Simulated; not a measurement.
Crystal: CuO.

```
CELL_PARAMETERS angstrom
2.34185 -1.71130 0.00000
-1.49182 -1.71130 -5.05787
2.34185 5.13390 0.00000
ATOMIC_POSITIONS crystal
Cu 0.32133 0.95658 0.29054
Cu 0.67867 0.04342 0.70946
Cu 0.32256 0.52186 0.68365
Cu 0.67744 0.47814 0.31635
O 0.41767 0.70732 0.00990
O 0.41393 0.79268 0.65850
O 0.22494 0.34817 0.07342
O 0.94346 0.15183 0.25818
```

Base run:

* Program: an electronic-structure code
* Functional: PBE
* Potentials or basis: built-in PAW
* Cutoff: 420 eV (not typed: the program's choice for these potentials)
* k mesh: 13 × 7 × 7
* Occupations: fermi-dirac, width 0.05 eV
* Spin: no spin polarisation

Its results: band gap on the k mesh none (metal or under the smearing width); pressure 55.8 GPa; largest force 16.290 eV/Å.

Question: The run is repeated on the same cell with these changes: cutoff from 420 eV (not typed: the program's choice for these potentials) to 250 eV; k mesh from 13 × 7 × 7 to 9 × 5 × 5. What comes out?

Answer: Band gap on the k mesh none (metal or under the smearing width); pressure 59.2 GPa; largest force 16.087 eV/Å.

Caveats: the pressure on the cell as given is tens of GPa; the run has no spin polarisation; semilocal functionals often make such compounds metallic where correlation or magnetic order opens a gap, which also shifts bond lengths; forces of over 1 eV/Å show positions far from the minimum, so gaps and moduli don't describe the material at rest; the pressure holds a Pulay correction of +196.0 GPa for the finite cutoff (some runs); the cutoff lies under the one recommended for these potentials (some runs).

Of two timed runs behind this (PBE single point; inputs of 8 atoms), the shorter needed 11 s of wall time and the longer 47 s, on 4 threads of Arm Neoverse V2. Launch command: `dft run input.yaml --threads 4 --pin off --max-ram 11264MiB --backend cpu --events-out ev --progress --plain --runs-dir out`. The hosts were shared, so the times are rough. The program was a development build.
